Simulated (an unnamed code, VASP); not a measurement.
**Ga35CN36 (C_Ga): VASP beside the unnamed code**

One calculation is typed for both programs; each brings its own data sets. How far apart do they land? The cell is taken from a series of runs on this material, whose earlier steps may have relaxed, scaled, displaced or heated it; both programs get it as it stands.

Main program and level: unnamed code; plane waves, with VASP 6.6.1 beside it; r2SCAN.

### Step 1. Set-up

The cell holds 72 atoms: 35 Ga, 36 N and 1 C. Cell: a = 9.550 Å, b = 9.550 Å, c = 10.368 Å, α = 90.0°, β = 90.0°, γ = 120.0°. It derives from GaN (GaN (P6_3mc)). Nearest the centre at fractional (0.444, 0.556, 0.500): C72 at 0.01 Å, N40 at 1.58 Å, N55 at 1.58 Å, N56 at 1.59 Å, N52 at 1.59 Å, Ga7 at 3.09 Å, Ga22 at 3.10 Å, Ga18 at 3.10 Å.

Structure file:

```xyz
72
Lattice="9.5498 0.0000 0.0000 -4.7749 8.2704 0.0000 0.0000 0.0000 10.3677" Properties=species:S:1:pos:R:3 pbc="T T T"
Ga    1.5979    0.9218    2.5774
Ga    0.0509    1.8619    5.1915
Ga    1.5978    0.9178    7.7880
Ga    0.0026    1.8609   10.3590
Ga    0.0622    3.7106    2.6167
Ga   -1.5473    4.6364    5.1928
Ga    0.0159    3.6832    7.6796
Ga   -1.5733    4.5913   10.3593
Ga   -1.5842    6.4345    2.5765
Ga   -3.1822    7.3568    5.1876
Ga   -1.5873    6.4366    7.7891
Ga   -3.1816    7.3567   10.3666
Ga    4.7845    0.9232    2.5879
Ga    3.1325    1.8616    5.1921
Ga    4.7825    0.9223    7.7784
Ga    3.1835    1.8611   10.3597
Ga    3.1352    3.7098    2.6174
Ga    3.1808    3.6832    7.6808
Ga    1.5935    4.5997   10.3155
Ga    1.5980    6.3701    2.6164
Ga   -0.0089    7.3013    5.1932
Ga    1.5992    6.4242    7.6798
Ga    0.0173    7.3465   10.3593
Ga    7.9619    0.9229    2.5864
Ga    6.3659    1.8443    5.1938
Ga    7.9638    0.9219    7.7779
Ga    6.3679    1.8432    0.0001
Ga    6.3731    3.6747    2.5880
Ga    4.7342    4.6358    5.1924
Ga    6.3731    3.6769    7.7783
Ga    4.7603    4.5921   10.3598
Ga    4.7812    6.4351    2.5772
Ga    3.1936    7.3045    5.1917
Ga    4.7849    6.4372    7.7884
Ga    3.1699    7.3469   10.3592
N     1.5910    0.9163    4.5305
N     0.0064    1.8687    1.9721
N     1.5930    0.9284    9.7383
N     0.0102    1.8334    7.1255
N     0.2992    3.8590    4.6489
N    -1.5606    4.5822    1.9730
N     0.0174    3.6893    9.6497
N    -1.5889    4.6036    7.1269
N    -1.5966    6.4414    4.5294
N    -3.1763    7.3536    1.9487
N    -1.5860    6.4352    9.7392
N    -3.1760    7.3536    7.1407
N     4.7675    0.9197    4.5517
N     3.1901    1.8686    1.9735
N     4.7722    0.9216    9.7352
N     3.1858    1.8336    7.1265
N     2.8913    3.8503    4.6508
N     1.5989    4.5964    1.8865
N     3.1701    3.6894    9.6509
N     1.5969    4.5979    6.7610
N     1.5885    6.0901    4.6495
N     0.0316    7.3398    1.9728
N     1.5938    6.4197    9.6497
N     0.0000    7.3537    7.1271
N     7.9655    0.9204    4.5515
N     6.3730    1.8402    1.9541
N     7.9631    0.9221    9.7345
N     6.3731    1.8402    7.1427
N     6.3676    3.6904    4.5518
N     4.7569    4.5827    1.9732
N     6.3680    3.6857    9.7350
N     4.7845    4.6035    7.1265
N     4.7821    6.4429    4.5303
N     3.1650    7.3396    1.9723
N     4.7726    6.4357    9.7385
N     3.1982    7.3540    7.1257
C     1.5955    4.5994    5.1790
```

### Step 2. The unnamed code: single point, r2SCAN

The unnamed code runs on its PAW soft_1 files.

With cell and atoms fixed, the geometry can't cause a difference; cores, projectors, grids and the points listed under the comparison can.

Contents of input.yaml:

```yaml
crystal:
  checkpoint: "../qp1.relax.run"
  host: checkpoint
basis:
  ecutwfc: 500
  xc_grid: 2
hamiltonian:
  xc: r2scan
  pseudopotentials: { kind: paw, paw: { folder: soft_1 } }
kpoints:
  mp_grid: { grid: [2, 2, 2], shift: [0.5, 0.5, 0.5] }
scf:
  occupations: { method: fermi_dirac, width: 0.01 }
  max_iter: 100
output:
  forces: true
  eigenvalues: true
  charged_corrections: { defect_position: [0.444444, 0.555556, 0.499553] }
checkpoint:
  read: "../qp1.relax.run"
  write: "../qp1.point_neutral.run"
  compress: false
  write_wavefunctions: false
  write_every: 100000
magnetization:
  spin_polarized: true
  initial_magnetization: 1
  spin_locking: { lock_magnetization: hard }
```

Started as:

```sh
> dft run input.yaml --threads 8 --pin off --max-ram 15073MiB --backend cpu --events-out ev --progress --plain --runs-dir out
```

Numbers of over 12 decimals in the logs are rounded to 6 here.

The program printed:

```text
Warning: This run holds its total moment fixed (magnetization.spin_locking.lock_magnetization: hard) and mixes its density by anderson or broyden (scf.mixing.algorithm, typed or taken by auto). Slabs with a fixed moment have converged under broyden above another state at the same moment, at the default mixing steps and at smaller ones, and under scf.lower_state_search: standard, light or off a state that such a mixer [...]
checkpoint.read: neither the saved density nor the saved orbitals are used: the state is of another total charge, and does not settle where this run's electrons and spins go. The run starts from its atoms. Which states do: the manual's quickstart, A charge series.
crystal.checkpoint: the structure is that of <dir>, a `relax` run, at its step 7: its result, under r2scan at a charge of 1 e; 72 atoms read, 0 with a starting moment; this deck's charge is 0 e; no density is read with it (checkpoint.read); crystal.structure_sha256 for this input is
Engine: dft, aarch64-unknown-linux-gnu
Pseudopotentials: kind: paw
Pseudopotential: Ga, paw, valence charge 13, recommended cutoff 500 eV (meta_gga), soft_1/Ga.paw
Pseudopotential: N, paw, valence charge 5, recommended cutoff 500 eV (meta_gga), soft_1/N.paw
Pseudopotential: C, paw, valence charge 4, recommended cutoff 500 eV (meta_gga), soft_1/C.paw
Functional definition: r2SCAN
  parameter k0 = 0.174
  parameter k1 = 0.065
  parameter a1 = 4.9479
  exchange = r2scan_x(k0 = k0, k1 = k1, a1 = a1)
  correlation = r2scan_c
Crystal: 72 atoms, lattice volume = 818.845 Å³
Basis set: ecut = 500 eV, 20899 PW (Γ), exchange–correlation on 144×144×160 points (8 copies of the dense FFT grid, shifted against one another)
Bands: 392, of which v1, the nominal top of the filled ones, is band 320 counted from 1 (319 counted from 0)
Symmetry: 1 space group operations
Space group: P1 (ITA 1), of the structure as read, at distance tolerance 9.4e-5 Å
Magnetic group: BNS 1.1 (UNI 1), of the structure as read, at distance tolerance 9.4e-5 Å
k-points: 4 of 8 (time reversal used)
Non-local potential: Ga, projectors of the file, l = 0: 2, l = 1: 2, l = 2: 3, l = 3: 1
Non-local potential: N, projectors of the file, l = 0: 2, l = 1: 2, l = 2: 1
Non-local potential: C, projectors of the file, l = 0: 2, l = 1: 2, l = 2: 1
PAW form: soft (Blöchl's): semilocal exchange-correlation on the pseudo side does not see the compensation charge
PAW frozen core: Ga, regenerated for the run's functional (the file was generated under x = pbe(κ = 0.804, μ = 0.219515), c = pbe(β = 0.066725))
PAW frozen core: N, regenerated for the run's functional (the file was generated under x = pbe(κ = 0.804, μ = 0.219515), c = pbe(β = 0.066725))
PAW frozen core: C, regenerated for the run's functional (the file was generated under x = pbe(κ = 0.804, μ = 0.219515), c = pbe(β = 0.066725))
PAW one-centre angular grid: Ga, 590 points (default); XC on 160 Gauss nodes
PAW one-centre angular grid: N, 302 points (default); XC on 160 Gauss nodes
PAW one-centre angular grid: C, 302 points (default); XC on 219 of its mesh's 2255 points in the sphere
Initial density: superposition of atomic densities (chi_scale 0.1, normalization cell, long waves kept (reshape's long-wave potential 0.33 eV rms))
Starting moments: Σ|m| = 1 μB on 72 of 72 sites
Initial wavefunctions: pseudopotential atomic-orbital guess
Functional: x = r2scan, c = r2scan; τ floored in thin density (d = 2e-4 eV/Å³)
SCF iter   1: F=—  HF=-146824.263881 eV  |F-HF|=—  |Δ(HF+E_count)|=         —  Δρ=5.89e-2 (↑5.72e-2 ↓5.89e-2)  dr2=9.80e1  dr2_τ=2.51e0  dr2_m=1.93e-2  M=1.000 μB ∫|m|=1.038 μB  β_m=1.20  ethr=3.10e-3  ⟨swp⟩=6.0  Hψ=10244  notcnv=0  defer=30
preconditioner: auto → Resta (q_TF=auto, 2.618 Å⁻¹)  ε∞=4.4  [insulator: Δε(μ)=0.699 eV  Ē_g=17.807 eV  σ=0.010 eV  W_gap=1.00  n_scr=236 (ndim 8)  ℏωp=32.8 eV  f_vac=0.000  D(μ)=0.00/eV (n_scr^D=0)  ε∞_Penn≈4.4]
spin=Collinear: Resta preconditioning applied to the charge; magnetization (m = ρ↑ − ρ↓) channel mixes plain (no charge-response kernel on spin).
SCF iter   2: F=—  HF=-146808.212803 eV  |F-HF|=—  |Δ(HF+E_count)|=    1.61e1  Δρ=3.70e-2 (↑3.70e-2 ↓3.66e-2)  dr2=3.45e1  dr2_τ=1.38e-1  dr2_m=9.60e-4  M=1.000 μB ∫|m|=1.079 μB  β_m=1.20  ethr=3.10e-3  ⟨swp⟩=2.0  Hψ=6141  notcnv=0  defer=539  κ⁻¹=1.0e0(r=1)
[...]
k-point 2 ↑: bands = [... 316 lower, 8.8736, 9.0754, 9.1715, 12.2600, 13.0950, 13.5990, 13.7538, 13.8672, ... 68 higher]
  k-point 3 ↓: bands = [... 316 lower, 8.8919, 9.0903, 9.1988, 12.3432, 13.2514, 13.7027, 13.8047, 13.9374, ... 68 higher]
```

The job ended after 7.8 min (8 threads of Arm Neoverse N1, shared host; peak memory 11 GiB).

### Step 3. VASP: single point, r2SCAN

The same cell, functional, mesh and smearing now go to VASP, with its own data sets.

Lines of VASP's logs that name or quote its potential files are left out.

Contents of INCAR:

```
SYSTEM = Ga35CN36
PREC = Accurate
ENCUT = 580
EDIFF = 1E-06
NELM = 200
ISMEAR = -1
SIGMA = 0.01
LREAL = Auto
ALGO = Normal
METAGGA = R2SCAN
LASPH = .TRUE.
NBANDS = 370
ISPIN = 2
MAGMOM = 0 0.01 0 0 0 0.01 0 0 0 0 0 0 0 0.01 0 0 0 0 0 0 0.01 0 0 0 0 0 0 0 0.01 0 0 0 0.01 0 0 0.01 0.01 0.01 0.01 0.02 0.01 0.01 0.01 0.01 0.01 0.01 0.01 0.02 0.01 0.01 0.01 0.02 0.01 0.01 0.01 0.02 0.01 0.01 0.01 0.02 0.01 0.01 0.01 0.02 0.01 0.01 0.01 0.01 0.01 0.01 0.01 0.03
LORBIT = 11
LWAVE = .FALSE.
LCHARG = .FALSE.
ISIF = 2
ISYM = 0
NUPDOWN = 1
GGA_COMPAT = .FALSE.
LMIXTAU = .TRUE.
```

Contents of POSCAR:

```
Ga35CN36
1.0
    9.5498176343      0.0000000000      0.0000000000
   -4.7749088171      8.2703846728      0.0000000000
    0.0000000000      0.0000000000     10.3676632292
Ga N C
35 36 1
Direct
    0.2230542751      0.1114578723      0.2485966689
    0.1178874321      0.2251228500      0.5007435774
    0.2227976890      0.1109756952      0.7511865345
    0.1127729089      0.2250095431      0.9991659022
    0.2308419483      0.4486586374      0.2523891697
    0.1182724240      0.5605980241      0.5008611609
    0.2243418492      0.4453446450      0.7407290325
    0.1128226694      0.5551467432      0.9991966311
    0.2231242539      0.7780149108      0.2485177744
    0.1115450831      0.8895364367      0.5003670229
    0.2229229903      0.7782737633      0.7512845810
    0.1116015832      0.8895276299      0.9998946501
    0.5568190363      0.1116317327      0.2496100986
    0.4405695070      0.2250980090      0.5008010903
    0.5565589498      0.1115189082      0.7502533440
    0.4458783233      0.2250334725      0.9992285571
    0.5525850497      0.4485623175      0.2524575029
    0.5557520108      0.4453455082      0.7408376502
    0.4449510662      0.5561709030      0.9949652962
    0.5524545901      0.7702343596      0.2523582342
    0.4404814065      0.8828217357      0.5009038462
    0.5558475994      0.7767745059      0.7407494787
    0.4459542932      0.8882924951      0.9991936741
    0.8895229727      0.1115915081      0.2494699177
    0.7780990509      0.2230025617      0.5009605266
    0.8896635674      0.1114738038      0.7502044575
    0.7782502347      0.2228730119      0.0000058939
    0.8895161393      0.4443183099      0.2496250029
    0.7760096990      0.5605348313      0.5008272969
    0.8896471757      0.4445845863      0.7502429040
    0.7760918392      0.5552410629      0.9992378665
    0.8897029224      0.7780870301      0.2485802698
    0.7760227939      0.8832156946      0.5007596000
    0.8902164957      0.7783433718      0.7512170556
    0.7761009020      0.8883423980      0.9991871684
    0.2220030012      0.1107962743      0.4369822337
    0.1136438603      0.2259561495      0.1902207866
    0.2229420066      0.1122572224      0.9392928770
    0.1119024075      0.2216778345      0.6872779628
    0.2646326815      0.4666017751      0.4484065976
    0.1136079014      0.5540452942      0.1903077932
    0.2248699937      0.4460915099      0.9307497327
    0.1119346606      0.5566333581      0.6874141480
    0.2222391787      0.7788544393      0.4368786912
    0.1119733647      0.8891517879      0.1879599869
    0.2229725125      0.7780979453      0.9393868976
    0.1120015863      0.8891466810      0.6887515121
    0.5548256192      0.1112025224      0.4390252424
    0.4470147082      0.2259353771      0.1903494427
    0.5554327615      0.1114380058      0.9389966823
    0.4444480115      0.2217055943      0.6873824132
    0.5355366254      0.4655482918      0.4485872084
    0.4453050261      0.5557655235      0.1819558293
    0.5549988506      0.4460957317      0.9308640863
    0.4451899237      0.5559518654      0.6521242848
    0.5345271710      0.7363712927      0.4484614009
    0.4470453605      0.8874812666      0.1902823119
    0.5550025272      0.7762272938      0.9307459197
    0.4445808043      0.8891594038      0.6874396428
    0.8897450122      0.1112936494      0.4390048535
    0.7785990858      0.2225054378      0.1884759440
    0.8895933255      0.1114924536      0.9389325776
    0.7786050241      0.2225102002      0.6889448032
    0.8898847856      0.4462187313      0.4390364049
    0.7751710652      0.5541093486      0.1903253516
    0.8896472539      0.4456515850      0.9389770040
    0.7793191095      0.5566213809      0.6873782191
    0.8902748679      0.7790339333      0.4369637299
    0.7751517886      0.8874556148      0.1902398011
    0.8888434359      0.7781617574      0.9393106509
    0.7794950697      0.8891956483      0.6873024801
    0.4451291075      0.5561241070      0.4995293975
```

Contents of KPOINTS:

```
Points of the shifted mesh
8
Reciprocal
 0.2500000000  0.2500000000  0.2500000000 1
 0.2500000000  0.2500000000  0.7500000000 1
 0.2500000000  0.7500000000  0.2500000000 1
 0.2500000000  0.7500000000  0.7500000000 1
 0.7500000000  0.2500000000  0.2500000000 1
 0.7500000000  0.2500000000  0.7500000000 1
 0.7500000000  0.7500000000  0.2500000000 1
 0.7500000000  0.7500000000  0.7500000000 1
```

PAW data sets: Ga_d, N and C (PBE family, release 64).

Started as:

```sh
> export OMP_NUM_THREADS=3
> mpirun -np 1 vasp_std
```

The program printed:

```text
[banner, memory and clock lines left out]
running    1 mpi-ranks, on    1 nodes
[...]
Offloading initialized ...    1 GPUs detected
[...]
|                                                                             |
|               ----> ADVICE to this user running VASP <----                  |
|                                                                             |
|     You enforced a specific xc type in the INCAR file but a different       |
|     [... a line on the potential file left out ...]
|     I HOPE YOU KNOW WHAT YOU ARE DOING!                                     |
|                                                                             |

 LDA part: xc-table for (None), standard interpolation
 POSCAR, INCAR and KPOINTS ok, starting setup
[...]
entering main loop
       N       E                     dE             d eps       ncg     rms          rms(c)
DAV:   1     0.132097217640E+05    0.13210E+05   -0.24173E+05 11856   0.352E+03
DAV:   2     0.267591550503E+04   -0.10534E+05   -0.10078E+05 11840   0.103E+03
DAV:   3    -0.411409421654E+03   -0.30873E+04   -0.29092E+04 13880   0.358E+02
DAV:   4    -0.890918313565E+03   -0.47951E+03   -0.46564E+03 12712   0.138E+02
[...]
DAV:  21    -0.780660838888E+03   -0.61737E-05   -0.62760E-06 10592   0.195E-02    0.557E-03
DAV:  22    -0.780660841556E+03   -0.26683E-05   -0.89416E-06 13552   0.141E-02    0.175E-03
DAV:  23    -0.780660841424E+03    0.13157E-06   -0.27139E-06  8416   0.898E-03
   1 F= -.78066084E+03 E0= -.78066084E+03  d E =-.790593E-07  mag=     1.0000
```

Parts of OUTCAR (step 3):

```text
  FREE ENERGIE OF THE ION-ELECTRON SYSTEM (eV)
  ---------------------------------------------------
  free  energy   TOTEN  =      -780.6608414243 eV

  energy  without entropy=     -780.6608413452  energy(sigma->0) =     -780.66084138

 magnetization (x)
# of ion       s       p       d       tot
------------------------------------------
    1        0.002  -0.000  -0.000   0.002
    2        0.011   0.004   0.000   0.016
    3        0.004   0.001   0.000   0.004
    4        0.004   0.001  -0.000   0.005
    5        0.004   0.001  -0.000   0.005
    6        0.012   0.006   0.000   0.018
    7        0.003   0.001   0.000   0.004
    8        0.004   0.001  -0.000   0.005
    9        0.002  -0.000  -0.000   0.002
   10        0.003  -0.000   0.000   0.003
   11        0.003   0.001   0.000   0.004
   12        0.002  -0.000  -0.000   0.002
   13        0.002  -0.001  -0.000   0.002
[...]
--------------------------------------------------
tot          0.412   0.267   0.000   0.679

[... 1 further part left out ...]
```

The run ends at a pressure of -1.30 GPa, with forces up to 0.40 eV/Å.

### Step 4. Differences

Known differences besides the potentials themselves: VASP starts from the moments at which the unnamed code ended; VASP keeps PBE cores, the unnamed code makes them for the functional; the cutoff is 500 eV in the unnamed code and 580 eV in VASP (PREC = Accurate, projectors in real space). Total energies have different zeros and are not compared.

Compared:

```csv
quantity,unnamed code,VASP,difference
"total moment, fixed by the input (μB)",1.00,1.00,0.00
```

Forces on 8 of the 72 atoms, those with the largest forces and the largest differences (eV/Å; atoms numbered as in POSCAR):

```csv
atom,"unnamed code x, y, z","VASP x, y, z"
Ga2,"-0.187, 0.210, -0.169","-0.197, 0.233, -0.182"
Ga6,"0.035, -0.296, -0.177","0.044, -0.316, -0.190"
Ga7,"0.045, 0.043, -0.048","0.078, 0.043, -0.046"
Ga14,"0.241, 0.202, -0.174","0.261, 0.225, -0.190"
Ga21,"0.277, 0.117, -0.181","0.302, 0.120, -0.195"
Ga29,"-0.054, -0.315, -0.178","-0.066, -0.341, -0.197"
Ga33,"-0.276, 0.054, -0.168","-0.303, 0.050, -0.184"
N40,"0.263, -0.010, 0.154","0.268, -0.009, 0.159"
```

The forces differ by 7.8 meV/Å r.m.s., which is 8.0 % of the r.m.s. force of 0.097 eV/Å (both taken over all components).

### Step 5. Summary of results

* r.m.s. force difference (single point, r2SCAN): 7.8 meV/Å

In words: The r.m.s. force difference is 7.8 meV/Å (single point, r2SCAN), within the 12 meV/Å picked in this series as the mark of a large difference. How closely two codes agree says nothing of how well the functional describes the real material.

[Lines on the potential files, build, host, timing and source positions are cut from VASP's logs without a mark.]

[Logs are printed without paths, hosts, clocks, repeated set-up lines and the standing remarks that a program may print on its own settings, such as how far it seeks lower states.]

[Hosts, paths, dates, database ids (printed as entryN), source tags and the programs' standing remarks are cut or masked in the printed files.]

[VASP runs that did not converge can be left out without a line of their own.]
